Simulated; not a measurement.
# CrBr2 (C2/m): equation of state

How stiff is CrBr2 in PBE, and what volume does it want? The cell is scaled to several volumes.

Program: an electronic-structure code. These are calculated values, not measurements. Logs are shortened: lines on timing, memory, paths and dates and some standing lists are left out, and cuts for length are marked.

## 1. The crystal as given

It takes space group C2/m (No. 12, monoclinic). The conventional cell has a = 7.489 Å, b = 3.662 Å, c = 6.507 Å, α = 90.00°, β = 96.41°, γ = 90.00°. Br (site symmetry m) has 2 Cr at 2.55 Å as nearest neighbours. Around Cr (site symmetry 2/m) lie 4 Br at 2.55 Å.

The cell is a database's computed one.

## 2. Single point, PBE, collinear spin, ferromagnetic start, 27.78 Å³/atom (volume scaled by 0.94)

File input.yaml:

```yaml
crystal:
  lattice:
    - [3.6682257341, -1.7936760423, 0.0]
    - [3.6682257341, 1.7936760423, 0.0]
    - [-0.7120092244, 0.0, 6.3339508813]
  atoms:
    - { symbol: Br, position: [0.354226, 0.354226, 0.766772] }
    - { symbol: Br, position: [0.645774, 0.645774, 0.233228] }
    - { symbol: Cr, position: [0.0, 0.0, 0.0], spin: 3.0 }
hamiltonian:
  xc: pbe
  pseudopotentials: { kind: paw }
magnetization:
  spin_polarized: true
kpoints:
  mp_grid: { grid: [8, 8, 4] }
scf:
  occupations: { method: fermi_dirac, width: 0.05 }
output:
  forces: true
  stress: true
  eigenvalues: true
```

Potentials or basis: built-in PAW.

Launch:

```sh
dft run input.yaml --threads 2 --pin off --max-ram 5120MiB --backend cpu --events-out ev --progress --plain --runs-dir out
```

Output:

```text
Warning: RAYON_NUM_THREADS=2 ignored (pool sized by the plan → 2); use --threads N
Engine: dft, aarch64-unknown-linux-gnu
Pseudopotentials: kind: paw
Pseudopotential: Br, paw, valence charge 7, recommended cutoff 420 eV (normal), Br.paw
Pseudopotential: Cr, paw, valence charge 14, recommended cutoff 420 eV (normal), Cr.paw
Functional definition: PBE
  parameter kappa = 0.804
  parameter beta = 0.06672455060314922
  exchange = pbe_x(kappa = kappa, mu = beta*pi^2/3)
  correlation = pbe_c(beta = beta)
Crystal: 3 atoms, lattice volume = 83.350 Å³
Basis set: ecut = 420 eV, 1607 PW (Γ), exchange–correlation on 60×60×90 points (8 copies of the dense FFT grid, shifted against one another)
Bands: 20, of which v1, the nominal top of the filled ones, is band 14 counted from 1 (13 counted from 0)
Symmetry: 4 space group operations
Space group: C2/m (ITA 12), of the structure as read, at distance tolerance 4.4e-5 Å
Magnetic group: BNS 12.58 (UNI 65), of the structure as read, at distance tolerance 4.4e-5 Å
k-points: 78 of 256
Non-local potential: Br, projectors of the file, l = 0: 2, l = 1: 2, l = 2: 2
Non-local potential: Cr, projectors of the file, l = 0: 3, l = 1: 2, l = 2: 3, l = 3: 1
PAW form: soft (Blöchl's): semilocal exchange-correlation on the pseudo side does not see the compensation charge
PAW one-centre angular grid: Br, 110 points (default); XC on 64 Gauss nodes
PAW one-centre angular grid: Cr, 590 points (default); XC on 64 Gauss nodes
Initial density: superposition of atomic densities (chi_scale 0.1, normalization cell, long waves kept (reshape's long-wave potential 0.17 eV rms))
Starting moments: Σ|m| = 3 μB on 1 of 3 sites
Initial wavefunctions: pseudopotential atomic-orbital guess
Functional: x = pbe(κ = 0.804, μ = 0.2195149727645171), c = pbe(β = 0.06672455060314922)
SCF iter   1: F=—  HF=-8947.690792 eV  |F-HF|=—  |Δ(HF+E_count)|=         —  Δρ=8.43e-2 (↑8.43e-2 ↓2.65e-2)  dr2=7.84e0  dr2_m=2.07e0  M=4.000 μB ∫|m|=4.239 μB  β_m=0.30  ethr=3.10e-3  ⟨swp⟩=6.3  Hψ=15616  notcnv=0
Mixer restart at iter 1: flushing history
preconditioner: auto → Resta (q_TF=auto, 2.275 Å⁻¹)  ε∞=5.1  [insulator: Δε(μ)=0.333 eV  Ē_g=9.031 eV  σ=0.050 eV  W_gap=0.93  n_scr=22 (ndim 8)  ℏωp=18.2 eV  f_vac=0.060  D(μ)=0.04/eV (n_scr^D=0)  ε∞_Penn≈5.1]
spin=Collinear: Resta preconditioning applied to the charge; magnetization (m = ρ↑ − ρ↓) channel mixes plain (no charge-response kernel on spin).
SCF iter   2: F=—  HF=-8946.298209 eV  |F-HF|=—  |Δ(HF+E_count)|=    1.39e0  Δρ=3.82e-2 (↑3.82e-2 ↓2.47e-2)  dr2=1.45e0  dr2_m=6.76e-1  M=4.000 μB ∫|m|=4.175 μB  β_m=0.41  ethr=3.10e-3  ⟨swp⟩=3.0  Hψ=7648  notcnv=0  defer=187
SCF iter   3: F=—  HF=-8945.947808 eV  |F-HF|=—  |Δ(HF+E_count)|=   3.50e-1  Δρ=1.43e-2 (↑1.43e-2 ↓1.23e-2)  dr2=1.72e-1  dr2_m=1.14e-1  M=4.000 μB ∫|m|=4.164 μB  β_m=0.55  ethr=3.10e-3  ⟨swp⟩=2.1  Hψ=4893  notcnv=0  defer=187
SCF iter   4: F=—  HF=-8945.976878 eV  |F-HF|=—  |Δ(HF+E_count)|=   2.91e-2  Δρ=2.81e-3 (↑2.81e-3 ↓2.27e-3)  dr2=2.52e-2  dr2_m=4.66e-4  M=4.000 μB ∫|m|=4.162 μB  β_m=0.74  ethr=6.15e-4  ⟨swp⟩=2.3  Hψ=5165  notcnv=0  defer=187
SCF iter   5: F=—  HF=-8945.985984 eV  |F-HF|=—  |Δ(HF+E_count)|=   9.11e-3  Δρ=5.44e-4 (↑5.44e-4 ↓3.77e-4)  dr2=8.08e-4  dr2_m=5.47e-5  M=4.000 μB ∫|m|=4.165 μB  β_m=0.87  ethr=8.99e-5  ⟨swp⟩=2.3  Hψ=5291  notcnv=0  defer=193
SCF iter   6: F=—  HF=-8945.986741 eV  |F-HF|=—  |Δ(HF+E_count)|=   7.57e-4  Δρ=2.88e-4 (↑2.88e-4 ↓2.15e-4)  dr2=2.81e-4  dr2_m=2.71e-6  M=4.000 μB ∫|m|=4.165 μB  β_m=0.94  ethr=2.89e-6  ⟨swp⟩=2.0  Hψ=5307  notcnv=0  defer=193
SCF iter   7: F=—  HF=-8945.986865 eV  |F-HF|=—  |Δ(HF+E_count)|=   1.24e-4  Δρ=1.03e-4 (↑1.03e-4 ↓3.50e-5)  dr2=1.45e-5  dr2_m=1.77e-6  M=4.000 μB ∫|m|=4.164 μB  β_m=0.97  ethr=1.00e-6  ⟨swp⟩=2.2  Hψ=4471  notcnv=0  defer=193
SCF iter   8: F=—  HF=-8945.986886 eV  |F-HF|=—  |Δ(HF+E_count)|=   2.13e-5  Δρ=3.35e-5 (↑3.35e-5 ↓1.86e-5)  dr2=2.65e-6  dr2_m=5.59e-8  M=4.000 μB ∫|m|=4.164 μB  β_m=0.98  ethr=5.20e-8  ⟨swp⟩=2.0  Hψ=4366  notcnv=0  defer=193
SCF iter   9: F=—  HF=-8945.986887 eV  |F-HF|=—  |Δ(HF+E_count)|=   9.60e-7  Δρ=3.73e-6 (↑3.17e-6 ↓3.73e-6)  dr2=4.35e-8  dr2_m=3.40e-9  M=4.000 μB ∫|m|=4.164 μB  β_m=0.99  ethr=9.47e-9  ⟨swp⟩=2.3  Hψ=4615  notcnv=0  defer=193
SCF iter  10: F=-8945.986887 eV  HF=-8945.986887 eV  |F-HF|=3.44e-9  |Δ(HF+E_count)|=   1.36e-7  Δρ=3.00e-6 (↑3.00e-6 ↓1.23e-6)  dr2=1.52e-8  dr2_m=8.58e-10  M=4.000 μB ∫|m|=4.164 μB  ethr=1.55e-10  ⟨swp⟩=6.3  Hψ=14197  notcnv=0
SCF 1 converged in 10 iterations: F = -8945.986887 eV  dr2 = 1.52e-8
SCF converged after 10 iterations
Magnetization: 4.0000 μB (16.0000 up, 12.0000 down)
Absolute magnetization: 4.1607 μB (∫|ρ↑−ρ↓|, with the PAW one-centre terms)
Spin contamination: 0.0309 ħ² per cell (⟨S²⟩ above its minimum at these occupations)
Per-site moments (μB) at R_I (Å): [(-0.00411859860809867, 1.0284157666452187), (-0.0041185986080986515, 1.0284157666452187), (3.443995500013533, 1.0284157666452187)]
Free energy (F): -8945.986887 eV
Harris-Foulkes:  -8945.986887 eV  (|F-HF|=3.44e-9)
Internal energy: -8945.986674 eV  (E = F + TS)
E sigma→0 (E₀):  -8945.986781 eV
Entropy (-TS):   -0.000213 eV (-0.071 meV/atom)
Fermi energy:    5.732200 eV
--- Per-component energies (eV) ---
  E_band       = -357.280376
  E_kinetic    = 608.937982
  E_local      = -3110.767581  (includes V_loc(G=0)·N_el)
  E_nonlocal   = 227.051958
  E_hartree    = 1285.003088
  E_xc         = -666.243183
  E_vxc        = -381.963194  (∫ρ·V_xc dr)
  E_paw        = -5694.054151  (= ΣΔE_a)
  E_vpaw       = -270.552749  (= ΣTr[D̂ρ^β])
  E_aug_tail   = 0.000365  (compensation charges beyond the density's cutoff)
  E_ewald      = -1595.915153
  E_smearing   = -0.000213  (= −TS)
  E_closure    = 0.000000  (closes the sum)
  Σ components = -8945.986887   (vs F -8945.986887, Δ=0.00e0)
--- Forces (eV/Å), atoms counted from 1 ---
  atom   1  Br    -0.13766774     0.00000000    -0.28274915
  atom   2  Br     0.13766774    -0.00000000     0.28274915
  atom   3  Cr    -0.00000000     0.00000000     0.00000000
  max |Σ_I F_I| component: 7.89e-31 eV/Å
--- Stress (GPa, compression-positive) ---
        1.535705       0.000000       0.823814
        0.000000       3.142685      -0.000000
        0.823814      -0.000000       2.464287
  P = ⅓ Tr σ = 2.3809 GPa (23.809 kbar)
--- Band table (eV; the first three rows and the last of 156) ---
  k-point 0 ↑: bands = ["-67.2150", "-38.7125", "-38.7113", "-38.4039", "-10.7899", "-10.1009", "-0.4346", "1.3357", "1.4408", "2.8825", "2.9328", "2.9939", "3.7764", "4.2743", "4.4126", "5.3152", "6.5735", "8.1593", "9.1051", "11.9152"]
  k-point 1 ↑: bands = ["-67.2150", "-38.7125", "-38.7113", "-38.4039", "-10.7447", "-10.1593", "-0.1876", "1.3501", "1.4567", "2.4441", "2.8466", "2.8982", "3.8251", "4.2736", "4.4221", "5.3601", "6.6207", "8.7467", "9.2057", "11.8402"]
  k-point 2 ↑: bands = ["-67.2150", "-38.7125", "-38.7113", "-38.4039", "-10.6887", "-10.2283", "0.1570", "1.3650", "1.4803", "1.8613", "2.8106", "2.8634", "3.8436", "4.2729", "4.4283", "5.3972", "6.6681", "9.1938", "9.6033", "11.5799"]
  k-point 77 ↓: bands = ["-63.5202", "-35.3060", "-35.2990", "-34.2839", "-10.3706", "-10.0946", "-0.2016", "0.4470", "1.8444", "2.0704", "2.5467", "2.5996", "6.7043", "7.9637", "8.2418", "8.2719", "8.6640", "9.9792", "10.4499", "12.1200"]
```

Wall time 9.7 s (2 threads of Arm Neoverse V1, shared host); peak memory 0.49 GiB.

What came out:

| Quantity | Value |
| --- | --- |
| Free energy | -8945.9869 eV |
| Pressure | 2.4 GPa |
| Largest force | 0.314 eV/Å |
| Band gap on the k mesh | 0.51 eV, indirect (least direct gap 0.73 eV) |
| Net moment | 4.00 μB per cell |
| Absolute moment | 4.16 μB per cell |
| Site moments | Br -0.00; Cr +3.44 μB |

Caveat: this functional lacks dispersion, which binds the layers, so the pressure and a relaxed spacing across them are unreliable.

## 3. Single point, PBE, collinear spin, ferromagnetic start, 28.37 Å³/atom (volume scaled by 0.96)

input.yaml, as its differences from that of step 2:

```diff
@@ -2,5 +2,5 @@
   lattice:
-    - [3.6682257341, -1.7936760423, 0.0]
-    - [3.6682257341, 1.7936760423, 0.0]
-    - [-0.7120092244, 0.0, 6.3339508813]
+    - [3.6940591609, -1.8063079799, 0.0]
+    - [3.6940591609, 1.8063079799, 0.0]
+    - [-0.717023539, 0.0, 6.3785576389]
   atoms:
```

Potentials or basis: built-in PAW.

Launch:

```sh
dft run input.yaml --threads 2 --pin off --max-ram 5120MiB --backend cpu --events-out ev --progress --plain --runs-dir out
```

Wall time 10 s (2 threads of Arm Neoverse V1, shared host); peak memory 0.49 GiB.

The run converged. Its results:

| Quantity | Value |
| --- | --- |
| Free energy | -8946.0078 eV |
| Pressure | 1.4 GPa |
| Largest force | 0.152 eV/Å |
| Band gap on the k mesh | 0.51 eV, indirect (least direct gap 0.72 eV) |
| Net moment | 4.00 μB per cell |
| Absolute moment | 4.17 μB per cell |
| Site moments | Br -0.01; Cr +3.47 μB |

Caveat: this functional lacks dispersion, which binds the layers, so the pressure and a relaxed spacing across them are unreliable.

## 4. Single point, PBE, collinear spin, ferromagnetic start, 28.97 Å³/atom (volume scaled by 0.98)

input.yaml, as its differences from that of step 3:

```diff
@@ -2,5 +2,5 @@
   lattice:
-    - [3.6940591609, -1.8063079799, 0.0]
-    - [3.6940591609, 1.8063079799, 0.0]
-    - [-0.717023539, 0.0, 6.3785576389]
+    - [3.719536236, -1.81876567, 0.0]
+    - [3.719536236, 1.81876567, 0.0]
+    - [-0.7219686852, 0.0, 6.4225490817]
   atoms:
```

Potentials or basis: built-in PAW.

Launch:

```sh
dft run input.yaml --threads 2 --pin off --max-ram 5120MiB --backend cpu --events-out ev --progress --plain --runs-dir out
```

Output:

```text
Warning: RAYON_NUM_THREADS=2 ignored (pool sized by the plan → 2); use --threads N
Engine: dft, aarch64-unknown-linux-gnu
Pseudopotentials: kind: paw
Pseudopotential: Br, paw, valence charge 7, recommended cutoff 420 eV (normal), Br.paw
Pseudopotential: Cr, paw, valence charge 14, recommended cutoff 420 eV (normal), Cr.paw
Functional definition: PBE
  parameter kappa = 0.804
  parameter beta = 0.06672455060314922
  exchange = pbe_x(kappa = kappa, mu = beta*pi^2/3)
  correlation = pbe_c(beta = beta)
Crystal: 3 atoms, lattice volume = 86.897 Å³
Basis set: ecut = 420 eV, 1677 PW (Γ), exchange–correlation on 60×60×90 points (8 copies of the dense FFT grid, shifted against one another)
Bands: 20, of which v1, the nominal top of the filled ones, is band 14 counted from 1 (13 counted from 0)
Symmetry: 4 space group operations
Space group: C2/m (ITA 12), of the structure as read, at distance tolerance 4.4e-5 Å
Magnetic group: BNS 12.58 (UNI 65), of the structure as read, at distance tolerance 4.4e-5 Å
k-points: 78 of 256
Non-local potential: Br, projectors of the file, l = 0: 2, l = 1: 2, l = 2: 2
Non-local potential: Cr, projectors of the file, l = 0: 3, l = 1: 2, l = 2: 3, l = 3: 1
PAW form: soft (Blöchl's): semilocal exchange-correlation on the pseudo side does not see the compensation charge
PAW one-centre angular grid: Br, 110 points (default); XC on 64 Gauss nodes
PAW one-centre angular grid: Cr, 590 points (default); XC on 64 Gauss nodes
Initial density: superposition of atomic densities (chi_scale 0.1, normalization cell, long waves kept (reshape's long-wave potential 0.18 eV rms))
Starting moments: Σ|m| = 3 μB on 1 of 3 sites
Initial wavefunctions: pseudopotential atomic-orbital guess
[... 22 lines left out ...]
Harris-Foulkes:  -8946.018564 eV  (|F-HF|=3.75e-9)
Internal energy: -8946.018333 eV  (E = F + TS)
E sigma→0 (E₀):  -8946.018449 eV
Entropy (-TS):   -0.000231 eV (-0.077 meV/atom)
Fermi energy:    5.194655 eV
--- Per-component energies (eV) ---
  E_band       = -368.352356
  E_kinetic    = 607.473456
  E_local      = -3142.533652  (includes V_loc(G=0)·N_el)
  E_nonlocal   = 226.800568
  E_hartree    = 1295.715697
  E_xc         = -665.588957
  E_vxc        = -381.085280  (∫ρ·V_xc dr)
  E_paw        = -5693.986076  (= ΣΔE_a)
  E_vpaw       = -270.446379  (= ΣTr[D̂ρ^β])
  E_aug_tail   = 0.000350  (compensation charges beyond the density's cutoff)
  E_ewald      = -1573.899718
  E_smearing   = -0.000231  (= −TS)
  E_closure    = 0.000000  (closes the sum)
  Σ components = -8946.018564   (vs F -8946.018564, Δ=0.00e0)
--- Forces (eV/Å), atoms counted from 1 ---
  atom   1  Br    -0.01236059     0.00000000     0.00321038
  atom   2  Br     0.01236059    -0.00000000    -0.00321038
  atom   3  Cr     0.00000000     0.00000000     0.00000000
  max |Σ_I F_I| component: 9.47e-30 eV/Å
--- Stress (GPa, compression-positive) ---
        0.409359       0.000000       0.098251
        0.000000       0.597450       0.000000
        0.098251       0.000000       0.644243
  P = ⅓ Tr σ = 0.5504 GPa (5.504 kbar)
--- Band table (eV; the first three rows and the last of 156) ---
  k-point 0 ↑: bands = ["-67.7086", "-39.2011", "-39.1993", "-38.8934", "-11.0586", "-10.4421", "-0.6840", "1.0038", "1.1316", "2.4720", "2.4926", "2.5657", "3.3350", "3.8178", "3.9506", "4.7888", "5.9893", "7.5539", "8.6647", "11.3963"]
  k-point 1 ↑: bands = ["-67.7086", "-39.2011", "-39.1993", "-38.8934", "-11.0180", "-10.4932", "-0.4584", "1.0174", "1.1468", "2.0610", "2.4394", "2.4606", "3.3755", "3.8171", "3.9573", "4.8288", "6.0311", "8.1162", "8.7424", "11.3036"]
  k-point 2 ↑: bands = ["-67.7086", "-39.2011", "-39.1993", "-38.8934", "-10.9680", "-10.5537", "-0.1481", "1.0315", "1.1696", "1.5270", "2.4064", "2.4286", "3.3916", "3.8165", "3.9617", "4.8618", "6.0729", "8.7135", "8.9105", "11.0380"]
  k-point 77 ↓: bands = ["-63.9896", "-35.7687", "-35.7628", "-34.7484", "-10.6943", "-10.4476", "-0.4564", "0.1962", "1.4930", "1.7273", "2.1242", "2.1807", "6.3227", "7.4642", "7.7423", "7.7996", "8.1478", "9.5523", "9.8732", "11.6567"]
```

Run time: 10 s. Hardware: 2 threads of Arm Neoverse V1, shared host; peak memory 0.49 GiB.

What came out:

| Quantity | Value |
| --- | --- |
| Free energy | -8946.0186 eV |
| Pressure | 0.6 GPa |
| Largest force | 0.013 eV/Å |
| Band gap on the k mesh | 0.51 eV, indirect (least direct gap 0.72 eV) |
| Net moment | 4.00 μB per cell |
| Absolute moment | 4.18 μB per cell |
| Site moments | Br -0.01; Cr +3.49 μB |

Caveat: this functional lacks dispersion, which binds the layers, so the pressure and a relaxed spacing across them are unreliable.

## 5. Single point, PBE, collinear spin, ferromagnetic start, 29.56 Å³/atom

input.yaml, as its differences from that of step 4:

```diff
@@ -2,5 +2,5 @@
   lattice:
-    - [3.719536236, -1.81876567, 0.0]
-    - [3.719536236, 1.81876567, 0.0]
-    - [-0.7219686852, 0.0, 6.4225490817]
+    - [3.744669, -1.831055, 0.0]
+    - [3.744669, 1.831055, 0.0]
+    - [-0.726847, 0.0, 6.465946]
   atoms:
```

Launch:

```sh
dft run input.yaml --threads 2 --pin off --max-ram 5120MiB --backend cpu --events-out ev --progress --plain --runs-dir out
```

It took 10 s on 2 threads of Arm Neoverse V1, shared host; peak memory 0.5 GiB.

Results (log left out):

* Free energy: -8946.0203 eV
* Pressure: -0.2 GPa
* Largest force: 0.136 eV/Å
* Band gap on the k mesh: 0.51 eV, indirect (least direct gap 0.71 eV)
* Net moment: 4.00 μB per cell
* Absolute moment: 4.19 μB per cell
* Site moments: Br -0.02; Cr +3.51 μB

Caveat: this functional lacks dispersion, which binds the layers, so the pressure and a relaxed spacing across them are unreliable.

## 6. Single point, PBE, collinear spin, ferromagnetic start, 30.15 Å³/atom (volume scaled by 1.02)

input.yaml, as its differences from that of step 5:

```diff
@@ -2,5 +2,5 @@
   lattice:
-    - [3.744669, -1.831055, 0.0]
-    - [3.744669, 1.831055, 0.0]
-    - [-0.726847, 0.0, 6.465946]
+    - [3.7694688552, -1.8431815455, 0.0]
+    - [3.7694688552, 1.8431815455, 0.0]
+    - [-0.7316606966, 0.0, 6.5087680824]
   atoms:
```

Potentials or basis: built-in PAW.

Launch:

```sh
dft run input.yaml --threads 2 --pin off --max-ram 5120MiB --backend cpu --events-out ev --progress --plain --runs-dir out
```

Run time: 11 s. Hardware: 2 threads of Arm Neoverse V1, shared host; peak memory 0.5 GiB.

Results (log left out):

| Quantity | Value |
| --- | --- |
| Free energy | -8946.0140 eV |
| Pressure | -0.9 GPa |
| Largest force | 0.263 eV/Å |
| Band gap on the k mesh | 0.51 eV, indirect (least direct gap 0.70 eV) |
| Net moment | 4.00 μB per cell |
| Absolute moment | 4.21 μB per cell |
| Site moments | Br -0.02; Cr +3.53 μB |

Caveat: this functional lacks dispersion, which binds the layers, so the pressure and a relaxed spacing across them are unreliable.

## 7. Single point, PBE, collinear spin, ferromagnetic start, 30.74 Å³/atom (volume scaled by 1.04)

input.yaml, as its differences from that of step 6:

```diff
@@ -2,5 +2,5 @@
   lattice:
-    - [3.7694688552, -1.8431815455, 0.0]
-    - [3.7694688552, 1.8431815455, 0.0]
-    - [-0.7316606966, 0.0, 6.5087680824]
+    - [3.7939466115, -1.8551505922, 0.0]
+    - [3.7939466115, 1.8551505922, 0.0]
+    - [-0.7364118732, 0.0, 6.5510339945]
   atoms:
@@ -22 +22,5 @@
   eigenvalues: true
+  write_density: true
+  write_potential: true
+  elf: true
+  volumetric_format: npy
```

Launch:

```sh
dft run input.yaml --threads 2 --pin off --max-ram 5120MiB --backend cpu --events-out ev --progress --plain --runs-dir out
```

It took 14 s on 2 threads of Arm Neoverse V1, shared host; peak memory 0.51 GiB.

The run converged. Its results:

* Free energy: -8946.0004 eV
* Pressure: -1.5 GPa
* Largest force: 0.380 eV/Å
* Band gap on the k mesh: 0.51 eV, indirect (least direct gap 0.70 eV)
* Net moment: 4.00 μB per cell
* Absolute moment: 4.22 μB per cell
* Site moments: Br -0.02; Cr +3.54 μB

Caveat: this functional lacks dispersion, which binds the layers, so the pressure and a relaxed spacing across them are unreliable.

## 8. Single point, PBE, collinear spin, ferromagnetic start, 31.33 Å³/atom (volume scaled by 1.06)

input.yaml, as its differences from that of step 7:

```diff
@@ -2,5 +2,5 @@
   lattice:
-    - [3.7939466115, -1.8551505922, 0.0]
-    - [3.7939466115, 1.8551505922, 0.0]
-    - [-0.7364118732, 0.0, 6.5510339945]
+    - [3.8181125281, -1.8669671566, 0.0]
+    - [3.8181125281, 1.8669671566, 0.0]
+    - [-0.7411025211, 0.0, 6.5927614507]
   atoms:
```

Launch:

```sh
dft run input.yaml --threads 2 --pin off --max-ram 5120MiB --backend cpu --events-out ev --progress --plain --runs-dir out
```

Wall time 14 s (2 threads of Arm Neoverse V1, shared host); peak memory 0.52 GiB.

Results (log left out):

```yaml
Free_energy: -8945.9804 eV
Pressure: -2.1 GPa
Largest_force: 0.488 eV/Å
Band_gap_on_the_k_mesh: 0.51 eV, indirect (least direct gap 0.69 eV)
Net_moment: 4.00 μB per cell
Absolute_moment: 4.23 μB per cell
Site_moments: Br -0.03; Cr +3.56 μB
```

Caveat: this functional lacks dispersion, which binds the layers, so the pressure and a relaxed spacing across them are unreliable.

## 9. Equation of state, PBE, collinear spin, ferromagnetic start

Potentials or basis: built-in PAW.

This step only gathers the single runs of the series.

Results:

```
Equilibrium volume                        : 29.38 Å³/atom
Bulk modulus at fixed shape and positions : 37 GPa
Pressure derivative of the bulk modulus   : 4.6
```

Energy against volume, from the lowest point:
| volume (Å³/atom) | energy (meV/atom) |
| --- | --- |
| 27.783 | 11.14 |
| 28.374 | 4.17 |
| 28.966 | 0.58 |
| 29.557 | 0.00 |
| 30.148 | 2.11 |
| 30.739 | 6.64 |
| 31.330 | 13.31 |

Caveat: the cell was scaled at fixed shape and fractional positions, which overstates the stiffness of a crystal with free parameters, most of all of layers and chains; this functional lacks dispersion, which binds the layers, so the pressure and a relaxed spacing across them are unreliable.
